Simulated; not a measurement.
# Ga2AsP (R3m), symmetry broken, then relaxed

These are results of an electronic-structure code, DFT PBEsol, scalar-relativistic, plane waves, PAW, not measurements. The runs took a 420 eV cutoff, a Γ-centred 6×6×6 mesh and Gaussian smearing (0.05 eV). No spin polarisation. Energies are free energies at this smearing, counted from the undisturbed cell; pressure is positive in compression.

The undisturbed cell (relaxed at this level; it needn't be the usual structure):

```
Ga P As
1.0
     1.96108    1.13223    6.40863
    -1.96108    1.13223    6.40863
     0.00000   -2.26446    6.40863
Ga P As
2 1 1
Direct
  0.99750 0.99750 0.99750
  0.50258 0.50258 0.50258
  0.62511 0.62511 0.62511
  0.12481 0.12481 0.12481
```

The atoms are displaced (Å, in the unstrained cell):

```
atom ux uy uz
 Ga1  -0.093  -0.342  -0.092
 Ga2   0.205   0.114  -0.095
  P3   0.101  -0.134  -0.043
 As4  -0.212   0.362   0.230
```

The cell is strained by (0.0060, 0.0093, 0.0033, -0.0184, 0.0074, -0.0155) (xx, yy, zz, yz, xz, xy; engineering shear). Cell and atoms are then relaxed.

Q: Does the relaxation return to the undisturbed structure?

A: Yes (up to a choice of domain or origin): same space group and volume, and an energy 0.0 meV/atom from it. The disturbance itself cost 514.5 meV/atom. The final space group reads R3m (tolerance 0.05 Å) and the volume changes by -0.01 %.

Final structure:

```
Ga P As
1.0
     1.96163    1.13274    6.40227
    -1.96242    1.13289    6.40250
    -0.00026   -2.26536    6.40229
Ga P As
2 1 1
Cartesian
  -0.0009 0.0004 19.1585
  -0.0008 0.0001 9.6522
  -0.0005 0.0003 12.0074
  -0.0002 -0.0001 2.3978
```

The relaxation, step by step (energy from the first step; small jumps at an unchanged geometry come where the plane waves are selected anew for the new cell):

```tsv
step	ΔE (meV/atom)	largest force component (eV/Å)	pressure (GPa)
1	0.0	3.238	5.70
2	-358.0	1.861	0.85
3	-496.9	0.345	1.05
4	-512.5	0.237	0.53
5	-514.3	0.080	0.10
6	-514.6	0.010	-0.01
7	-514.6	0.002	0.01
8	-514.5	0.002	0.00
```

Frames along the relaxation (Å, eV/Å):

```xyz
4
Lattice="1.988 1.068 6.427 -1.958 1.099 6.412 0.041 -2.345 6.451" Properties=species:S:1:pos:R:3:forces:R:3 pbc="T T T" step=1
Ga   -0.020   -0.520   19.151    0.742    2.461    1.278
Ga    0.241    0.025    9.598   -2.703    1.801    2.260
P     0.147   -0.246   12.017   -0.867   -1.828   -0.301
As   -0.207    0.343    2.634    2.828   -2.434   -3.238
4
Lattice="1.987 1.080 6.392 -1.947 1.082 6.379 0.022 -2.348 6.418" Properties=species:S:1:pos:R:3:forces:R:3 pbc="T T T" step=2
Ga    0.005   -0.454   19.113    0.573    1.371    0.716
Ga    0.148    0.055    9.592   -1.807    0.917    1.194
P     0.087   -0.267   11.985   -0.627   -0.799   -0.253
As   -0.103    0.249    2.484    1.861   -1.489   -1.658
4
Lattice="1.941 1.094 6.343 -1.963 1.104 6.348 -0.003 -2.287 6.361" Properties=species:S:1:pos:R:3:forces:R:3 pbc="T T T" step=3
Ga   -0.033   -0.272   19.027    0.042    0.345   -0.254
Ga   -0.019    0.133    9.563    0.210   -0.244    0.217
P    -0.018   -0.209   11.902   -0.034   -0.028    0.019
As    0.013    0.147    2.374   -0.219   -0.073    0.018
4
Lattice="1.957 1.126 6.357 -1.976 1.118 6.364 -0.017 -2.266 6.364" Properties=species:S:1:pos:R:3:forces:R:3 pbc="T T T" step=4
Ga   -0.032   -0.035   19.016   -0.037   -0.006    0.213
Ga   -0.015    0.008    9.607   -0.033   -0.041   -0.237
P    -0.026   -0.032   11.943    0.037    0.034   -0.069
As   -0.009    0.008    2.377    0.033    0.013    0.093
4
Lattice="1.973 1.143 6.389 -1.954 1.144 6.384 0.010 -2.258 6.381" Properties=species:S:1:pos:R:3:forces:R:3 pbc="T T T" step=5
Ga    0.027    0.025   19.111    0.023    0.023   -0.075
Ga    0.012    0.014    9.618    0.032    0.027    0.080
P     0.020    0.018   11.975   -0.025   -0.021    0.000
As    0.006    0.008    2.394   -0.031   -0.029   -0.005
4
Lattice="1.962 1.131 6.407 -1.962 1.131 6.407 0.000 -2.266 6.407" Properties=species:S:1:pos:R:3:forces:R:3 pbc="T T T" step=6
Ga    0.000   -0.003   19.173    0.005    0.003    0.004
Ga    0.000   -0.003    9.660   -0.008    0.006   -0.006
P     0.001   -0.001   12.015   -0.007   -0.005    0.010
As   -0.001   -0.001    2.400    0.009   -0.004   -0.008
4
Lattice="1.962 1.133 6.402 -1.962 1.133 6.403 0.000 -2.265 6.402" Properties=species:S:1:pos:R:3:forces:R:3 pbc="T T T" step=7
Ga   -0.001    0.000   19.158    0.000    0.001    0.001
Ga   -0.001    0.000    9.652    0.002   -0.001   -0.002
P    -0.001    0.000   12.007    0.000   -0.001    0.000
As    0.000    0.000    2.398   -0.002    0.001    0.001
4
Lattice="1.962 1.133 6.402 -1.962 1.133 6.403 0.000 -2.265 6.402" Properties=species:S:1:pos:R:3:forces:R:3 pbc="T T T" step=8
Ga   -0.001    0.000   19.158    0.000    0.001    0.001
Ga   -0.001    0.000    9.652    0.002   -0.001   -0.002
P    -0.001    0.000   12.007    0.000   -0.001    0.000
As    0.000    0.000    2.398   -0.002    0.001    0.001
```

Wall-clock times with 4 atoms in the input, where recorded: PBEsol single point (2 runs), 9.6 to 35 s each; PBEsol cell relaxation, 3.6 min. They ran on one thread of Intel Xeon Platinum 8259CL (Skylake/Cascade Lake). Launch command: `dft run input.yaml --threads 1 --pin off --max-ram 2560MiB --backend cpu --events-out ev --progress --plain --runs-dir out`. Each time covers all that its run computed. The hosts were shared, and the program was a development build.
